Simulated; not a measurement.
**Cs2SbF5: the band gap up the ladder of functionals**

The task here is to estimate one member of a computed series from the others.

The runs shown are made with an electronic-structure code. PAW datasets, plane waves. Spin-unpolarised throughout; all numbers are computed.

**Starting point**

The cell was relaxed beforehand with r2SCAN.

The symmetry is Cmcm (No. 63, orthorhombic); conventional cell a = 6.641 Å, b = 14.324 Å, c = 7.165 Å, 21.30 Å³ an atom. Near Cs stand 10 F at 3.12–3.36 Å; near Cs stand 5 F at 2.95–3.08 Å; near Sb stand 5 F at 1.97–2.09 Å; near F stand 1 Sb at 2.09 Å and 2 Cs at 2.95–3.12 Å; near F stand 1 Sb at 1.97 Å.

Coordinates:

```cif
data_structure
_symmetry_space_group_name_H-M 'Cmcm'
_symmetry_Int_Tables_number 63
_cell_length_a 6.6415
_cell_length_b 14.3240
_cell_length_c 7.1648
_cell_angle_alpha 90.000
_cell_angle_beta 90.000
_cell_angle_gamma 90.000
_cell_volume 681.61
loop_
_atom_site_label
_atom_site_type_symbol
_atom_site_symmetry_multiplicity
_atom_site_Wyckoff_symbol
_atom_site_fract_x
_atom_site_fract_y
_atom_site_fract_z
_atom_site_occupancy
Cs1 Cs 4 c 0.00000 0.75986 0.25000 1
Cs2 Cs 4 c 0.50000 0.94138 0.25000 1
Sb1 Sb 4 c 0.50000 0.58896 0.25000 1
F1 F 16 h 0.72305 0.61530 0.05096 1
F2 F 4 c 0.50000 0.72631 0.25000 1
```

Set-up of the first run:

input.yaml reads:

```yaml
crystal:
  lattice:
    - [3.3207362199, -7.1620096288, 0.0]
    - [3.3207362199, 7.1620096288, 0.0]
    - [0.0, 0.0, 7.1648450245]
  atoms:
    - { symbol: Cs, position: [0.2401376336, 0.7598623664, 0.25] }
    - { symbol: Cs, position: [0.7598623664, 0.2401376336, 0.75] }
    - { symbol: Cs, position: [0.5586209384, 0.4413790616, 0.25] }
    - { symbol: Cs, position: [0.4413790616, 0.5586209384, 0.75] }
    - { symbol: Sb, position: [0.9110421854, 0.0889578146, 0.25] }
    - { symbol: Sb, position: [0.0889578146, 0.9110421854, 0.75] }
    - { symbol: F, position: [0.1077438004, 0.3383466248, 0.0509643032] }
    - { symbol: F, position: [0.8922561996, 0.6616533752, 0.9490356968] }
    - { symbol: F, position: [0.8922561996, 0.6616533752, 0.5509643032] }
    - { symbol: F, position: [0.6616533752, 0.8922561996, 0.4490356968] }
    - { symbol: F, position: [0.1077438004, 0.3383466248, 0.4490356968] }
    - { symbol: F, position: [0.3383466248, 0.1077438004, 0.5509643032] }
    - { symbol: F, position: [0.3383466248, 0.1077438004, 0.9490356968] }
    - { symbol: F, position: [0.6616533752, 0.8922561996, 0.0509643032] }
    - { symbol: F, position: [0.7736883252, 0.2263116748, 0.25] }
    - { symbol: F, position: [0.2263116748, 0.7736883252, 0.75] }
kpoints:
  mp_grid: { grid: [4, 4, 4] }
  band_path:
    path:
      - [[0.0, 0.0, 0.0], [-0.5, 0.5, 6.931976320999e-36], [-0.3037451112023, 0.6962548887977, 1.448380078736e-34]]
      - [[0.3037451112023, 0.3037451112023, 2.134381627181e-34], [0.0, 0.0, 0.0], [1.216908361925e-51, -3.476527596085e-51, 0.5], [0.3037451112023, 0.3037451112023, 0.5]]
      - [[-0.3037451112023, 0.6962548887977, 0.5], [-0.5, 0.5, 0.5], [-0.5, 0.5, 6.931976320999e-36]]
      - [[0.0, 0.0, 0.0], [-9.497650215617e-18, 0.5, 1.791380852958e-34], [-9.497650215617e-18, 0.5, 0.5], [1.216908361925e-51, -3.476527596085e-51, 0.5], [-0.5, 0.5, 0.5]]
    npoints: 10
hamiltonian:
  xc: pbe
scf:
  occupations: { method: fermi_dirac, width: 0.02 }
  n_extra_bands: 8
output:
  forces: true
  stress: true
  eigenvalues: true
```

Steps of the session up to this table: Band structure with PBE; r2SCAN at the same geometry; HSE06; PBE+SOC; PBE0.

One table of the session follows, with a row left open; its other results are not shown here.

```
  level  gap (eV)
    PBE      4.90
 r2SCAN      5.39
  HSE06      6.17
PBE+SOC      4.87
   PBE0         ?
```

**Question.** Estimate the row for PBE0.

**Answer.** gap (eV): 6.91. In the column «gap (eV)» it is the highest.

Meshes: PBE 4×4×4, r2SCAN 4×4×4, HSE06 4×4×2, PBE+SOC 4×4×4, PBE0 4×4×2

What this shows: The gap runs from 4.87 eV (PBE+SOC) to 6.91 eV (PBE0). Against HSE06, PBE is short by 1.27 eV, at 79 % of it, and r2SCAN 87 %. PBE0 lies 0.74 eV above HSE06, which differs from it by screening the long-range exchange.

To keep in mind: Warnings in the runs' records: stress scf threshold loose, stress exchange threshold loose.

Time and hardware: 5 timed runs behind this (inputs of 16 atoms) took 8.8 s to 3.3 min of wall time each (median 21 s), on one NVIDIA H100 GPU, with 2 threads of AMD EPYC 7R13 (Zen 3). For example: r2SCAN single point, 8.8 s; PBE band structure, 21 s; PBE0 single point, 2.9 min; HSE06 single point, 3.3 min. Each time covers all that its run computed. The hosts were shared, and the program was a development build.
